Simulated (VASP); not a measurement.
GaP: equation of state with PBEsol

The system is GaP.

```
CELL_PARAMETERS angstrom
3.84172 0.00000 0.00000
-1.92086 3.32703 0.00000
0.00000 0.00000 6.33293
ATOMIC_POSITIONS crystal
Ga 0.33333 0.66667 0.00005
Ga 0.66667 0.33333 0.50005
P 0.33333 0.66667 0.37395
P 0.66667 0.33333 0.87395
```

Measurements of this composition are mostly on another form, of space group No. 216.

* Program: VASP 6.6.1
* Task: equation of state
* Functional: PBEsol
* Potentials or basis: VASP PAW PBE potentials, release 64 (Ga_d, P)
* Cutoff: 520 eV
* k mesh: 8 × 8 × 4
* Occupations: fermi-dirac, width 0.05 eV
* Spin: no spin polarisation

- Equilibrium volume: 20.09 Å³/atom
- Bulk modulus at fixed shape and positions: 84 GPa
- Pressure derivative of the bulk modulus: 4.5

Energy against volume, from the lowest point:
```csv
volume (Å³/atom),energy (meV/atom)
19.022,16.14
19.427,5.78
19.831,0.59
20.236,0.00
20.641,3.54
21.046,10.79
21.450,21.36
```

All runs of the series together: 4.3 min on 1 thread of Intel(R) Xeon(R) 6975P-C (Granite Rapids), on a shared host.

Caveat: the cell was scaled at fixed shape and fractional positions, which overstates the stiffness of a crystal with free parameters, most of all of layers and chains; the PAW data sets were made with another functional, which shifts forces and pressure a little.
